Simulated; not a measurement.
# AuSb₂: enthalpy against pressure

AuSb₂, Fm-3m, a = 6.881 Å. The structure is a COD entry; whether it is the stable form wasn't checked. The program: PBE, PAW, 420 eV, Γ-centred 10×10×10 mesh on 3 atoms, Gaussian smearing 0.10 eV; no spin polarisation. Cell and atoms are relaxed at each pressure, and no other structure is tried, so the rows at high pressure may lie past a change of phase. y is the enthalpy over the state at zero pressure; there V0 = 27.153 Å³/atom. The pressures are the targets, met within 0.03 GPa.

| P (GPa) | y (eV/atom) |
| --- | --- |
| -3.0 | -0.5201 |
| 0.0 | 0.0000 |
| 3.0 | 0.4985 |
| 8.0 | 1.2927 |
| 15.0 | ? |
| 30.0 | 4.4403 |
| 60.0 | 8.2120 |

Question: Fit y = c1 P + c2 P² + c3 P³ to the other rows, say what c1 and c2 mean, and predict the missing value.

Answer: Least squares on the rows shown. y = 0.16858 P − 0.00084450 P² + 5.2653×10⁻⁶ P³. Since dH/dP = V, c1 is V0: 0.16858 eV/GPa × 160.2 = 27.007 Å³ against 27.153; c2 = −V0/(2B0) gives B0 = 100 GPa, where a Birch–Murnaghan fit to the volumes of the same runs (not shown) gives 72 GPa: a cubic over this range folds the higher terms into c2. Above P = −c2/(3 c3) = 53 GPa the cubic's slope, the volume, would rise with pressure, so the form fails there. At P = 15.0 the fit asked for gives 2.3565 eV/atom. The run gave 2.3437 eV/atom, so the fit is 0.0128 eV/atom too high, 0.15 % of the span of the series, against an rms of 0.0036 eV/atom on the fitted rows. With a term in P⁴ added, a fit to the same known rows predicts 2.3413 eV/atom, so most of the miss is curvature that the known rows already hold. Also, this row ran on the mesh 12×12×12, its neighbour on 10×10×10, which can shift it a little.

The mesh isn't the same in all rows (10×10×10, 12×12×12). Spin–orbit coupling is left out, which can shift energies with elements as heavy as these.

Cost: 7 of the runs behind this (inputs of 3 atoms) took 16 to 28 s of wall time each (median 23 s), on one thread of Arm Neoverse V1 (where recorded). Of these: PBE cell relaxation, 28 s. Launch command of the longest: `dft run input.yaml --threads 1 --pin off --max-ram 2560MiB --backend cpu --events-out ev --progress --plain --runs-dir out`. Some hosts were shared, and the program was a development build.
